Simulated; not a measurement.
HfS3:

```
Hf S
1.0
     5.13401    0.00000    0.00000
     0.00000    3.59888    0.00000
    -1.20588    0.00000    9.08945
Hf S
2 6
Direct
  0.71442 0.25000 0.34864
  0.28558 0.75000 0.65136
  0.47284 0.75000 0.17805
  0.52716 0.25000 0.82195
  0.76230 0.75000 0.55190
  0.23770 0.25000 0.44810
  0.12427 0.25000 0.82182
  0.87573 0.75000 0.17818
```

The cell is a database's computed one.

Program: an electronic-structure code. Alike in all runs: task band structure; potentials or basis built-in PAW; no spin polarisation; cell as given.

Question: Order these runs on this cell by their pressure, lowest first.
A. level PBEsol; k mesh 5 × 7 × 3; cutoff (eV) 420; smearing fermi-dirac 0.05 eV; points for each segment of the path 10
B. level LDA; k mesh 6 × 8 × 4; cutoff (eV) 420; smearing fixed; level lda; run kind scf
C. level r2SCAN; k mesh 6 × 8 × 4; cutoff (eV) 500; smearing fixed; level r2scan; run kind scf

Answer: B (-4.0 GPa), A (-1.5 GPa), C (0.9 GPa).

Caveats: the PAW data sets come from PBE, with cores solved anew for the run's functional, which leaves a small shift of forces and pressure; this functional lacks dispersion, which binds the layers, so the pressure and a relaxed spacing across them are unreliable (some runs).

Not every run made on this cell is shown here.

Wall time of the runs with 8 atoms in the input: LDA band structure, 16 s on 2 threads of AMD EPYC 7R13 (Zen 3); PBEsol band structure, 24 s on 4 threads of Arm Neoverse V1; r2SCAN band structure, 32 s on 2 threads of AMD EPYC 7R13 (Zen 3). The times give a sense of scale, and aren't a controlled comparison. The hosts were shared, and the program was a development build.
